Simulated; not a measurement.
# Sr3SnO (Pm-3m): a series of runs

One crystal, Sr3SnO, is run at these levels: rPW86-PBE+rVV10, PBE; tasks: single point, equation of state, band structure.

All numbers are computed with an electronic-structure code; they aren't measurements. Logs are shortened: lines on timing, memory, paths and dates and some standing lists are left out, and cuts for length are marked.

## (1) The structure

It takes space group Pm-3m (No. 221, cubic). Conventional cell: a = 5.120 Å, b = 5.120 Å, c = 5.120 Å, α = 90.00°, β = 90.00°, γ = 90.00°. Around Sn (site symmetry m-3m) lie 12 Sr at 3.62 Å. Sr (site symmetry 4/mmm) is surrounded by 2 O at 2.56 Å. O (site symmetry m-3m) is surrounded by 6 Sr at 2.56 Å.

## (2) Single point, rPW86-PBE+rVV10, 25.23 Å³/atom (volume scaled by 0.94)

input.yaml reads:

```yaml
crystal:
  lattice:
    - [5.0154808766, 0.0, 0.0]
    - [0.0, 5.0154808766, 0.0]
    - [0.0, 0.0, 5.0154808766]
  atoms:
    - { symbol: Sn, position: [0.0, 0.0, 0.0] }
    - { symbol: Sr, position: [0.5, 0.5, 0.0] }
    - { symbol: Sr, position: [0.5, 0.0, 0.5] }
    - { symbol: Sr, position: [0.0, 0.5, 0.5] }
    - { symbol: O, position: [0.5, 0.5, 0.5] }
hamiltonian:
  xc: { exchange: rpw86, correlation: pbe }
  pseudopotentials: { kind: paw }
  dispersion: rvv10
kpoints:
  mp_grid: { grid: [5, 5, 5] }
scf:
  occupations: { method: fermi_dirac, width: 0.05 }
output:
  forces: true
  stress: true
  eigenvalues: true
```

Potentials or basis: built-in PAW.

The run is started by

```sh
> dft run input.yaml --threads 2 --pin off --max-ram 5120MiB --backend cpu --events-out ev --progress --plain --runs-dir out
```

Log:

```text
Warning: RAYON_NUM_THREADS=2 ignored (pool sized by the plan → 2); use --threads N
Engine: dft, aarch64-unknown-linux-gnu
Pseudopotentials: kind: paw
Pseudopotential: Sn, paw, valence charge 14, recommended cutoff 420 eV (normal), Sn.paw
Pseudopotential: Sr, paw, valence charge 10, recommended cutoff 420 eV (normal), Sr.paw
Pseudopotential: O, paw, valence charge 6, recommended cutoff 420 eV (normal), O.paw
Functional definition: unnamed
  exchange = rpw86_x
  correlation = pbe_c + rvv10(6.3, 0.0093)
Crystal: 5 atoms, lattice volume = 126.165 Å³
Basis set: ecut = 420 eV, 2517 PW (Γ), exchange–correlation on 80×80×80 points (8 copies of the dense FFT grid, shifted against one another)
Bands: 30, of which v1, the nominal top of the filled ones, is band 25 counted from 1 (24 counted from 0)
Symmetry: 48 space group operations
Space group: Pm-3m (ITA 221), of the structure as read, at distance tolerance 5.0e-5 Å
k-points: 10 of 125
Non-local potential: Sn, projectors of the file, l = 0: 2, l = 1: 2, l = 2: 2, l = 3: 2
Non-local potential: Sr, projectors of the file, l = 0: 3, l = 1: 2, l = 2: 2
Non-local potential: O, projectors of the file, l = 0: 2, l = 1: 2, l = 2: 1
PAW form: soft (Blöchl's): semilocal exchange-correlation on the pseudo side does not see the compensation charge
rVV10 density: all electrons in the spheres
PAW frozen core: Sn, regenerated for the run's functional, and the local potential with it (the file was generated under x = pbe(κ = 0.804, μ = 0.2195149727645171), c = pbe(β = 0.06672455060314922))
PAW frozen core: Sr, regenerated for the run's functional, and the local potential with it (the file was generated under x = pbe(κ = 0.804, μ = 0.2195149727645171), c = pbe(β = 0.06672455060314922))
PAW frozen core: O, regenerated for the run's functional, and the local potential with it (the file was generated under x = pbe(κ = 0.804, μ = 0.2195149727645171), c = pbe(β = 0.06672455060314922))
PAW one-centre angular grid: Sn, 590 points (default); XC on 96 Gauss nodes
PAW one-centre angular grid: Sr, 110 points (default); XC on 64 Gauss nodes
PAW one-centre angular grid: O, 110 points (default); XC on 64 Gauss nodes
Initial density: superposition of atomic densities (neutral atoms: chi_scale 0, normalization atom), corrected by the library's trained network
Initial wavefunctions: pseudopotential atomic-orbital guess
Functional: x = rpw86, c = pbe(β = 0.06672455060314922) + rvv10(b = 6.3, C = 0.0093)
SCF iter   1: F=—  HF=-17380.484553 eV  |F-HF|=—  |Δ(HF+E_count)|=         —  Δρ=5.06e-3  dr2=2.70e-2  ethr=1.77e-3  ⟨swp⟩=9.7  Hψ=1735  notcnv=0
preconditioner: auto → Resta (q_TF=auto, 2.338 Å⁻¹)  ε∞=3.0  [insulator: Δε(μ)=0.355 eV  Ē_g=15.644 eV  σ=0.050 eV  W_gap=0.88  n_scr=26 (ndim 8)  ℏωp=21.9 eV  f_vac=0.000  D(μ)=0.29/eV (n_scr^D=0)  ε∞_Penn≈3.0]
SCF iter   2: F=—  HF=-17380.477116 eV  |F-HF|=—  |Δ(HF+E_count)|=   7.44e-3  Δρ=1.91e-3  dr2=6.50e-3  ethr=5.39e-5  ⟨swp⟩=2.7  Hψ=604  notcnv=0
SCF iter   3: F=—  HF=-17380.475944 eV  |F-HF|=—  |Δ(HF+E_count)|=   1.17e-3  Δρ=1.35e-3  dr2=1.51e-3  ethr=1.30e-5  ⟨swp⟩=2.0  Hψ=460  notcnv=0  defer=2
SCF iter   4: F=—  HF=-17380.475630 eV  |F-HF|=—  |Δ(HF+E_count)|=   3.14e-4  Δρ=2.55e-4  dr2=1.08e-4  ethr=3.01e-6  ⟨swp⟩=2.0  Hψ=467  notcnv=0  defer=1
SCF iter   5: F=—  HF=-17380.475633 eV  |F-HF|=—  |Δ(HF+E_count)|=   2.75e-6  Δρ=9.85e-5  dr2=1.90e-5  ethr=2.15e-7  ⟨swp⟩=2.0  Hψ=518  notcnv=0  defer=1
SCF iter   6: F=—  HF=-17380.475634 eV  |F-HF|=—  |Δ(HF+E_count)|=   5.91e-7  Δρ=3.80e-5  dr2=1.83e-6  ethr=3.79e-8  ⟨swp⟩=2.1  Hψ=514  notcnv=0  defer=1
SCF iter   7: F=—  HF=-17380.475634 eV  |F-HF|=—  |Δ(HF+E_count)|=   3.46e-7  Δρ=7.55e-6  dr2=1.07e-7  ethr=3.67e-9  ⟨swp⟩=2.1  Hψ=519  notcnv=0  defer=1
SCF iter   8: F=-17380.475634 eV  HF=-17380.475634 eV  |F-HF|=8.37e-9  |Δ(HF+E_count)|=   9.23e-9  Δρ=2.37e-6  dr2=9.75e-9  ethr=2.00e-10  ⟨swp⟩=7.4  Hψ=1207  notcnv=0
SCF 1 converged in 8 iterations: F = -17380.475634 eV  dr2 = 9.75e-9
SCF converged after 8 iterations
Free energy (F): -17380.475634 eV
Harris-Foulkes:  -17380.475634 eV  (|F-HF|=8.37e-9)
Internal energy: -17380.473126 eV  (E = F + TS)
E sigma→0 (E₀):  -17380.474380 eV
Entropy (-TS):   -0.002508 eV (-0.502 meV/atom)
Fermi energy:    10.212544 eV
--- Per-component energies (eV) ---
  E_band       = -312.548805
  E_kinetic    = 1105.662756
  E_local      = -3112.415128  (includes V_loc(G=0)·N_el)
  E_nonlocal   = 615.667094
  E_hartree    = 1135.926760
  E_xc         = -972.631764
  E_vxc        = -681.112255  (∫ρ·V_xc dr)
  E_paw        = -12538.805203  (= ΣΔE_a)
  E_vpaw       = -512.203508  (= ΣTr[D̂ρ^β])
  E_aug_tail   = 0.001952  (compensation charges beyond the density's cutoff)
  E_ewald      = -3613.970420
  E_core_change = 0.090825  (= ΣΔE_core)
  E_smearing   = -0.002508  (= −TS)
  E_closure    = 0.000000  (closes the sum)
  Σ components = -17380.475634   (vs F -17380.475634, Δ=0.00e0)
--- Forces (eV/Å), atoms counted from 1 ---
  atom   1  Sn    -0.00000000     0.00000000     0.00000000
  atom   2  Sr    -0.00000000     0.00000000     0.00000000
  atom   3  Sr    -0.00000000     0.00000000    -0.00000000
  atom   4  Sr     0.00000000     0.00000000     0.00000000
  atom   5  O      0.00000000    -0.00000000     0.00000000
  max |Σ_I F_I| component: 1.05e-29 eV/Å
--- Stress (GPa, compression-positive) ---
        4.992660       0.000000       0.000000
        0.000000       4.992660       0.000000
       -0.000000       0.000000       4.992660
  P = ⅓ Tr σ = 4.9927 GPa (49.927 kbar)
--- Band table (eV; the first three rows and the last of 10) ---
  k-point 0: bands = ["-25.5802", "-25.4134", "-25.4134", "-10.1524", "-10.1524", "-10.1524", "-10.1441", "-10.1441", "-8.4066", "-8.0205", "-8.0205", "-8.0205", "-7.4680", "-7.4680", "-7.4680", "-7.2220", "-7.2220", "-7.2220", "2.7912", "6.6350", "6.6350", "6.6350", "9.9463", "9.9463", "10.3681", "10.3681", "10.3681", "10.6868", "10.6868", "10.6868"]
  k-point 1: bands = ["-25.5661", "-25.4270", "-25.4132", "-10.1549", "-10.1549", "-10.1524", "-10.1457", "-10.1431", "-8.8263", "-7.9770", "-7.9770", "-7.7500", "-7.4840", "-7.4840", "-7.4735", "-7.2503", "-7.2503", "-6.9862", "2.9880", "6.1900", "6.5837", "6.5837", "8.5945", "9.7672", "9.7672", "10.3005", "10.8274", "10.9855", "11.6030", "11.6030"]
  k-point 2: bands = ["-25.5337", "-25.4585", "-25.4129", "-10.1588", "-10.1588", "-10.1523", "-10.1484", "-10.1415", "-9.1648", "-7.8864", "-7.8864", "-7.6778", "-7.5370", "-7.5370", "-7.4825", "-7.2894", "-7.2894", "-6.5709", "3.3746", "5.5444", "6.5068", "6.5068", "7.3752", "9.3688", "9.3688", "11.1288", "11.1346", "12.0150", "12.9618", "12.9618"]
  k-point 9: bands = ["-25.4770", "-25.4609", "-25.4609", "-10.1556", "-10.1537", "-10.1537", "-10.1411", "-10.1411", "-10.0401", "-7.8820", "-7.8691", "-7.8691", "-7.2808", "-7.2808", "-7.2415", "-7.2084", "-7.2084", "-5.8975", "3.5046", "5.1628", "5.1893", "5.1893", "8.6801", "9.0739", "9.0739", "11.4216", "11.4216", "11.5769", "12.8469", "12.8469"]
```

It took 2.5 s on 2 threads of Arm Neoverse V2, shared host; peak memory 0.43 GiB.

What came out:

```yaml
Free_energy: -17380.4756 eV
Pressure: 5.0 GPa
Band_gap_on_the_k_mesh: none (metal or under the smearing width)
```

Caveat: pairwise dispersion overbinds metals, which lowers pressure and volume; the PAW data sets come from PBE, with cores solved anew for the run's functional, which leaves a small shift of forces and pressure.

## (3) Single point, rPW86-PBE+rVV10, 25.77 Å³/atom (volume scaled by 0.96)

Changes to input.yaml since step 2:

```diff
@@ -2,5 +2,5 @@
   lattice:
-    - [5.0154808766, 0.0, 0.0]
-    - [0.0, 5.0154808766, 0.0]
-    - [0.0, 0.0, 5.0154808766]
+    - [5.0508023282, 0.0, 0.0]
+    - [0.0, 5.0508023282, 0.0]
+    - [0.0, 0.0, 5.0508023282]
   atoms:
@@ -23 +23,5 @@
   eigenvalues: true
+  write_density: true
+  write_potential: true
+  elf: true
+  volumetric_format: npy
```

Potentials or basis: built-in PAW.

The run is started by

```sh
> dft run input.yaml --threads 2 --pin off --max-ram 5120MiB --backend cpu --events-out ev --progress --plain --runs-dir out
```

Wall time 2.9 s (2 threads of Arm Neoverse V2, shared host); peak memory 0.44 GiB.

The run converged. Its results:

| Quantity | Value |
| --- | --- |
| Free energy | -17380.5475 eV |
| Pressure | 3.6 GPa |
| Band gap on the k mesh | none (metal or under the smearing width) |

Caveat: pairwise dispersion overbinds metals, which lowers pressure and volume; the PAW data sets come from PBE, with cores solved anew for the run's functional, which leaves a small shift of forces and pressure.

## (4) Single point, rPW86-PBE+rVV10, 26.31 Å³/atom (volume scaled by 0.98)

Changes to input.yaml since step 3:

```diff
@@ -2,5 +2,5 @@
   lattice:
-    - [5.0508023282, 0.0, 0.0]
-    - [0.0, 5.0508023282, 0.0]
-    - [0.0, 0.0, 5.0508023282]
+    - [5.0856365485, 0.0, 0.0]
+    - [0.0, 5.0856365485, 0.0]
+    - [0.0, 0.0, 5.0856365485]
   atoms:
@@ -23,5 +23 @@
   eigenvalues: true
-  write_density: true
-  write_potential: true
-  elf: true
-  volumetric_format: npy
```

The run is started by

```sh
> dft run input.yaml --threads 2 --pin off --max-ram 5120MiB --backend cpu --events-out ev --progress --plain --runs-dir out
```

It took 2.4 s on 2 threads of Arm Neoverse V2, shared host; peak memory 0.44 GiB.

The run converged. Its results:

- Free energy: -17380.5981 eV
- Pressure: 2.4 GPa
- Band gap on the k mesh: none (metal or under the smearing width)

Caveat: pairwise dispersion overbinds metals, which lowers pressure and volume; the PAW data sets come from PBE, with cores solved anew for the run's functional, which leaves a small shift of forces and pressure.

(Part 1 of 2 ends here.)
